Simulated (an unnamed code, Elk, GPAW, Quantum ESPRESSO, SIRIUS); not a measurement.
## Equation of state of ZrS under PBEsol

The structure is cubic, space group Fm-3m (No. 225). The conventional cell has a = 5.250 Å, b = 5.250 Å, c = 5.250 Å, α = 90.00°, β = 90.00°, γ = 90.00°. Zr (site symmetry m-3m) is surrounded by 6 S at 2.62 Å. S (site symmetry m-3m) has 6 Zr at 2.62 Å as nearest neighbours.

The cell was scaled at fixed shape and fractions and run with Quantum ESPRESSO, GBRV 1.5 PBEsol, cutoff 612 eV; PBEsol, k mesh 9 × 9 × 9 on the cell of 2 atoms, fermi-dirac occupations of 0.05 eV, no spin polarisation, no spin-orbit coupling. Energies are those that the program minimises, any entropy of the smearing included. For a metal such a mesh isn't converged to the digits shown.

| V (Å³/atom) | energy over the lowest row (meV/atom) |
| --- | --- |
| 17.0026 | 0.63 |
| 17.3644 | 0.00 |
| 17.7261 | 6.09 |
| 18.0879 | 18.16 |
| 18.4496 | 35.57 |
| 18.8114 | ? |
| 19.1732 | 84.12 |

**Question.** Fit the third-order Birch-Murnaghan form, give V0, B0 and B′, and predict the energy left open.

**Answer.** With y = (V0/V)^(2/3), E = E0 + (9 V0 B0/16) [(y - 1)³ B′ + (y - 1)² (6 - 4y)]. Least squares through the rows shown give V0 = 17.2140 Å³/atom, E0 = -0.60 meV, B0 = 148.4 GPa (1 eV/Å³ = 160.218 GPa) and B′ = 4.51, with a largest miss of 0.01 meV. At V = 18.8114 the form with these constants gives 57.72 meV; the run gave 57.73 meV an atom. Other set-ups at this level, from all their volumes (Å³/atom, GPa): Elk, all-electron APW+lo, large basis: V0 17.238, B0 148.5; GPAW, PAW data sets generated for this functional: V0 17.173, B0 149.1; the unnamed code, all-electron LAPW, scalar-relativistic: V0 17.232, B0 148.4; SIRIUS, PseudoDojo 0.4.1 PBEsol standard (scalar relativistic): V0 17.244, B0 148.2.

Wall time of the runs with 2 atoms in the input: PBEsol equation of state in the unnamed code, 54 s on one thread. Each time covers all that its run computed. The hosts were shared, so the times are rough. The unnamed code was a development build. The version of Quantum ESPRESSO was 7.5.
